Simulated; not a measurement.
**SiF4: band structure with LDA**

Crystal: SiF4.

```
Si F
1.0
    -2.67526    2.67036    2.71876
     2.70237   -2.65545    2.73097
     2.67801    2.65820   -2.70385
Si F
1 4
Direct
  0.01900 0.00634 0.97946
  0.32750 0.34149 0.32796
  0.64654 0.99518 0.99543
  0.99511 0.94608 0.63028
  0.01185 0.71091 0.06687
```

```json
{
 "Program": "unnamed code",
 "Task": "band structure",
 "Functional": "LDA",
 "Potentials or basis": "built-in PAW",
 "Cutoff": "420 eV (not typed: the program's choice for these potentials)",
 "k mesh": "7 × 7 × 7",
 "Occupations": "fermi-dirac, width 0.05 eV",
 "Spin": "no spin polarisation",
 "Path": "[[\"X\", \"G\", \"Y\"], [\"L\", \"G\", \"Z\"], [\"N\", \"G\", \"M\"], [\"R\", \"G\"]]",
 "Points for each segment of the path": "14"
}
```

```json
{
 "Pressure": "-3.1 GPa",
 "Largest force": "5.627 eV/Å",
 "Band gap on the k mesh": "6.51 eV, indirect (least direct gap 6.75 eV)",
 "Band gap along the path": "6.49 eV, indirect (least direct gap 6.75 eV)"
}
```

Forces in eV/Å, atoms in the order of the input:
```
Si   3.902 -0.115 -4.052
F   -0.150 -0.378  0.621
F   -1.989  1.266  2.524
F   -0.731 -0.867  0.830
F   -1.032  0.094  0.077
```

Stress tensor (GPa, compression positive):
```
-2.40  4.32  4.62
 4.32 -2.25 -5.85
 4.62 -5.85 -4.58
```

Levels at the corners of the path, in eV from the valence-band top:
| point | band 12 | band 13 | band 14 | band 15 | band 16 | band 17 | band 18 | band 19 | band 20 | band 21 |
| --- | --- | --- | --- | --- | --- | --- | --- | --- | --- | --- |
| X | -1.67 | -1.22 | -1.01 | -0.38 | -0.19 | 8.41 | 10.13 | 11.48 | 12.95 | 13.50 |
| Γ | -1.56 | -1.18 | -1.10 | -0.40 | -0.26 | 6.49 | 11.64 | 12.23 | 12.58 | 14.28 |
| Y | -1.85 | -1.63 | -1.01 | -0.21 | -0.10 | 8.69 | 10.07 | 11.19 | 12.94 | 13.27 |
| L | -1.95 | -1.62 | -1.09 | -0.27 | -0.06 | 8.69 | 9.96 | 11.33 | 12.86 | 13.17 |
| Γ | -1.56 | -1.18 | -1.10 | -0.40 | -0.26 | 6.49 | 11.64 | 12.23 | 12.58 | 14.28 |
| Z | -1.79 | -1.58 | -1.09 | -0.22 | -0.07 | 8.61 | 10.27 | 11.71 | 12.17 | 13.06 |
| N | -2.01 | -1.82 | -0.90 | -0.13 | 0.00 | 9.41 | 10.33 | 10.81 | 12.40 | 12.85 |
| Γ | -1.56 | -1.18 | -1.10 | -0.40 | -0.26 | 6.49 | 11.64 | 12.23 | 12.58 | 14.28 |
| M | -1.57 | -1.20 | -0.96 | -0.34 | -0.27 | 8.39 | 10.69 | 11.53 | 12.36 | 13.00 |
| R | -1.57 | -1.26 | -1.04 | -0.39 | -0.21 | 8.42 | 10.28 | 11.94 | 12.34 | 13.20 |
| Γ | -1.56 | -1.18 | -1.10 | -0.40 | -0.26 | 6.49 | 11.64 | 12.23 | 12.58 | 14.28 |

Wall time 41 s on 2 threads of Arm Neoverse V1 (shared host), peak memory 0.59 GiB.

Caveat: the pressure holds a Pulay correction of +0.9 GPa for the finite cutoff; the PAW data sets come from PBE, with cores solved anew for the run's functional, which leaves a small shift of forces and pressure; forces of over 1 eV/Å show positions far from the minimum, so gaps and moduli don't describe the material at rest. As with any semilocal functional, this LDA gap is likely too small.
